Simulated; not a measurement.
MnRh: hydrostatic pressure series

Theory: DFT PBE, scalar-relativistic, plane waves, PAW. Run with 420 eV cutoff, 16×16×12 k-mesh, Gaussian smearing of 0.10 eV, collinear spin.

The relaxed crystal:

```xyz
2
Lattice="3.0331 0.0000 0.0000 0.0000 3.0331 0.0000 0.0000 0.0000 3.0311" Properties=species:S:1:pos:R:3 pbc="T T T"
Mn    0.0000    0.0000    0.0000
Rh    1.5166    1.5166    1.5156
```

Cell and atoms are relaxed at each pressure within the symmetry of the start, at zero temperature, so transitions that lower the symmetry aren't seen. The k-mesh given is that at zero pressure and may differ at others. a, b and c are the lengths of the cell vectors above.

| P (GPa) | V (Å³/atom) | V/V0 | a (Å) | b (Å) | c (Å) |
| --- | --- | --- | --- | --- | --- |
| -1 | 14.02 | 1.005 | 3.039 | 3.039 | 3.037 |
| 0 | 13.94 | 1.000 | 3.033 | 3.033 | 3.031 |
| 1 | 13.87 | 0.995 | 3.028 | 3.028 | 3.026 |
| 4 | 13.65 | 0.979 | 3.012 | 3.012 | 3.010 |
| 12 | 13.17 | 0.944 | 2.976 | 2.976 | 2.972 |
| 25 | 12.53 | 0.899 | 2.928 | 2.928 | 2.923 |
| 50 | 11.65 | 0.836 | 2.856 | 2.856 | 2.856 |
| 90 | 10.68 | 0.766 | 2.775 | 2.775 | 2.775 |

Problem. What bulk modulus and pressure derivative fit these points?

Solution. A third-order Birch–Murnaghan fit gives B0 = 185 GPa and B0' = 4.5.

Cost: 8 of the runs behind this (inputs of 2 atoms) took 27 s to 2.6 min of wall time each (median 44 s), on one thread of Intel Xeon 6975P-C (Granite Rapids), where recorded. Among them: PBE cell relaxation, 2.6 min. Some hosts were shared, and the program was a development build.
